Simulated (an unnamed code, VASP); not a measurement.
This is a calculation of CuNi for VASP 6.6.1.

File run.py:

```python
from ase.calculators.vasp import Vasp
from ase.dft.bandgap import bandgap
from ase.io import read

atoms = read('CuNi.cif', primitive_cell=True, subtrans_included=False)
atoms.set_initial_magnetic_moments([1.0, 0.6])
calc = Vasp(
    directory='calc',
    xc='pbesol',
    pp='PBE',
    setups={'base': 'minimal', 'Ni': '_GW', 'Cu': '_GW'},
    prec='Accurate',
    encut=550,
    ediff=1e-07,
    ismear=0,
    sigma=0.05,
    lreal=False,
    lasph=True,
    nelm=150,
    algo='Normal',
    isif=2,
    lwave=False,
    lcharg=True,
    ispin=2,
    lorbit=11,
    lmaxmix=4,
    lelf=True,
    lvhar=True,
    kpts=[12, 12, 12],
    gamma=True,
    nbands=22,
)
atoms.calc = calc

print('energy (eV):', atoms.get_potential_energy())
print('free energy (eV):', atoms.get_potential_energy(force_consistent=True))
print('forces (eV/A):')
print(atoms.get_forces())
print('stress (eV/A^3, Voigt):', atoms.get_stress())
print('Fermi level (eV):', calc.get_fermi_level())
print('moment (muB):', atoms.get_magnetic_moment())
print('site moments (muB):', atoms.get_magnetic_moments())
gap, top, bottom = bandgap(calc)
print('band gap (eV):', gap, 'from (spin, k, band)', top, 'to', bottom)
```

Contents of CuNi.cif:

```cif
data_CuNi
_cell_length_a 2.47797141
_cell_length_b 2.47797141
_cell_length_c 12.21454999
_cell_angle_alpha 90.00000000
_cell_angle_beta 90.00000000
_cell_angle_gamma 120.00000000
_space_group_name_H-M_alt 'R-3m'
_space_group_name_Hall '-R 3 2"'
_space_group_IT_number 166
loop_
_space_group_symop_operation_xyz
'x,y,z'
'-x,-y,-z'
'-y,x-y,z'
'y,-x+y,-z'
'-x+y,-x,z'
'x-y,x,-z'
'y,x,-z'
'-y,-x,z'
'x-y,-y,-z'
'-x+y,y,z'
'-x,-x+y,-z'
'x,x-y,z'
'x+2/3,y+1/3,z+1/3'
'-x+2/3,-y+1/3,-z+1/3'
'-y+2/3,x-y+1/3,z+1/3'
'y+2/3,-x+y+1/3,-z+1/3'
'-x+y+2/3,-x+1/3,z+1/3'
'x-y+2/3,x+1/3,-z+1/3'
'y+2/3,x+1/3,-z+1/3'
'-y+2/3,-x+1/3,z+1/3'
'x-y+2/3,-y+1/3,-z+1/3'
'-x+y+2/3,y+1/3,z+1/3'
'-x+2/3,-x+y+1/3,-z+1/3'
'x+2/3,x-y+1/3,z+1/3'
'x+1/3,y+2/3,z+2/3'
'-x+1/3,-y+2/3,-z+2/3'
'-y+1/3,x-y+2/3,z+2/3'
'y+1/3,-x+y+2/3,-z+2/3'
'-x+y+1/3,-x+2/3,z+2/3'
'x-y+1/3,x+2/3,-z+2/3'
'y+1/3,x+2/3,-z+2/3'
'-y+1/3,-x+2/3,z+2/3'
'x-y+1/3,-y+2/3,-z+2/3'
'-x+y+1/3,y+2/3,z+2/3'
'-x+1/3,-x+y+2/3,-z+2/3'
'x+1/3,x-y+2/3,z+2/3'
loop_
_atom_site_label
_atom_site_type_symbol
_atom_site_symmetry_multiplicity
_atom_site_Wyckoff_symbol
_atom_site_fract_x
_atom_site_fract_y
_atom_site_fract_z
_atom_site_occupancy
Cu1 Cu 3 a 0.0000000000 0.0000000000 0.0000000000 1
Ni1 Ni 3 b 0.3333333333 0.6666666667 0.1666666667 1
```

Potentials or basis: VASP PAW PBE potentials, release 64 (Ni_GW, Cu_GW).

Run with:

```console
$ python run.py
```

Q: Translate it to the unnamed code. Potentials there: unnamed-code PAW.

A: As run (the cutoff follows the program's own potentials):

The input input.yaml:

```yaml
crystal:
  lattice:
    - [1.238985705, 0.7153287303, 4.0715166633]
    - [-1.238985705, 0.7153287303, 4.0715166633]
    - [0.0, -1.4306574606, 4.0715166633]
  atoms:
    - { symbol: Ni, position: [0.5, 0.5000000001, 0.5], spin: 1.0 }
    - { symbol: Cu, position: [0.0, 0.0, 0.0], spin: 0.6 }
hamiltonian:
  xc: pbesol
  pseudopotentials: { kind: paw }
magnetization:
  spin_polarized: true
kpoints:
  mp_grid: { grid: [12, 12, 12] }
scf:
  occupations: { method: gaussian, width: 0.05 }
output:
  forces: true
  stress: true
  eigenvalues: true
```

Potentials or basis: unnamed-code PAW.

Command:

```console
$ dft run input.yaml --threads 2 --pin off --max-ram 5632MiB --backend cpu --events-out ev --progress --plain --runs-dir out
```

Both were run:

|  | VASP | unnamed code | unnamed code less VASP |
| --- | --- | --- | --- |
| gap on the k mesh at the Fermi level (eV) | none | none | - |
| pressure (GPa) | -2.7 | -1.4 | +1.37 |
| largest component of the traceless stress (GPa) | 0.47 | 0.51 | +0.037 |
| net moment per atom (μB) | 0.00 | 0.00 | 0.000 |

A gap of «none» marks a metal or a gap that the smearing closes. The two sets of potentials don't hold the same shells in valence.

Caveats: the PAW data sets were made with another functional, which shifts forces and pressure a little (VASP); the PAW data sets come from PBE, with cores solved anew for the run's functional, which leaves a small shift of forces and pressure (unnamed code); the starting moments weren't kept (unnamed code).

How long it took:

- unnamed code: 7 s of wall time on 2 threads of an Intel Xeon 6975P-C (Granite Rapids), started by `dft run input.yaml --threads 2 --pin off --max-ram 5632MiB --backend cpu --events-out ev --progress --plain --runs-dir out`.

Each run was timed once on a shared host, so it is rough. A run may also have computed things that aren't shown. The unnamed code was a development build.
